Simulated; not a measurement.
# Structures of InP: which is lowest?

Plane-wave DFT with scalar-relativistic PAW potentials, cutoff 420 eV, Γ-centred meshes chosen by cell and gap, Gaussian smearing with energies taken to zero width. Every cell was relaxed (cell and atoms) in a run of its own, within the symmetry of its start. Functional: PBE+D3(BJ).

Relaxed structures (starts from databases or built by putting these elements on another compound's sites):
A. P6_3mc, 4 atoms in the computed cell, a = 4.159 Å, c = 6.835 Å; sites (symmetry × multiplicity) In 3m. × 2, P 3m. × 2; start: database
B. F-43m, 2 atoms in the computed cell, a = 5.894 Å; sites (symmetry × multiplicity) In -43m × 4, P -43m × 4; start: database
C. Fm-3m, 2 atoms in the computed cell, a = 5.466 Å; sites (symmetry × multiplicity) In m-3m × 4, P m-3m × 4; start: database

Task: Rank them by energy. Could pressure change the order?

Result:
| structure | group | E − E(lowest) (meV/atom) | V (Å³/atom) | gap on mesh (eV) |
| --- | --- | --- | --- | --- |
| B | F-43m | 0.0 | 25.59 | 0.62 |
| A | P6_3mc | 4.9 | 25.60 | 0.68 |
| C | Fm-3m | 164 | 20.41 | 0.00 |

B is lowest, 5 meV/atom under A. C is denser by 5.18 Å³/atom, so pressure favours it: ΔE/ΔV, with ΔE in eV and 1 eV/Å³ = 160.2 GPa, gives about 5 GPa for equal enthalpy if both cells were rigid, a rough figure since the two compress differently. Other structures may lie lower than all of these, and vibrations aren't counted.

Time and hardware: 3 timed runs behind this (PBE+D3(BJ) cell relaxation; inputs of 2 to 4 atoms) needed 3.2 to 83 s of wall time each, on 1 to 4 threads of Arm Neoverse V1. Launch command of the longest: `dft run input.yaml --threads 1 --pin off --max-ram 2560MiB --backend cpu --events-out ev --progress --plain --runs-dir out`. The hosts were shared with other jobs. The program was a development build.
